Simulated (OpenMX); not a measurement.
Crystal: MnPd.

```
CELL_PARAMETERS angstrom
3.11013 0.00000 0.00000
0.00000 3.11013 0.00000
0.00000 0.00000 3.11013
ATOMIC_POSITIONS crystal
Pd 0.50000 0.50000 0.50000
Mn 0.00000 0.00000 0.00000
```

The cell comes from a database or a generator and needn't be the stable form of this composition.

Base run:

* Program: OpenMX 3.8.5
* Functional: PBE
* Potentials or basis: OpenMX 2013 PBE set, Pd7.0-s3p2d2, Mn6.0-s3p2d2, grid cutoff 400 Ry
* k mesh: 7 × 7 × 7
* Occupations: fermi-dirac, width 0.05 eV
* Spin: collinear spin, ferromagnetic start
* Starting moments: [0.0, 4.0] μB

Its results: band gap on the k mesh none (metal or under the smearing width); pressure 4.4 GPa; net moment 4.53 μB per cell.

Question: The run is repeated on the same cell with these changes: spin from collinear spin, ferromagnetic start to collinear spin, zero start; moments at the start from [0.0, 4.0] to [0.0, 0.0]. What comes out?

Answer: Band gap on the k mesh none (metal or under the smearing width); pressure -15.4 GPa; net moment 0.00 μB per cell.

Caveats: the basis of atomic orbitals isn't converged, which shifts pressures, moduli and gaps.

Run times: of two timed runs behind this (PBE single point; inputs of 2 atoms), the shorter took 3.3 min of wall time and the longer 4.5 min, on one thread of Intel Xeon 6975P-C (Granite Rapids) or Intel Xeon Platinum 8375C (Ice Lake). Launch command: `openmx MnPd.dat -nt 1 > MnPd.std`. The hosts were shared with other jobs.
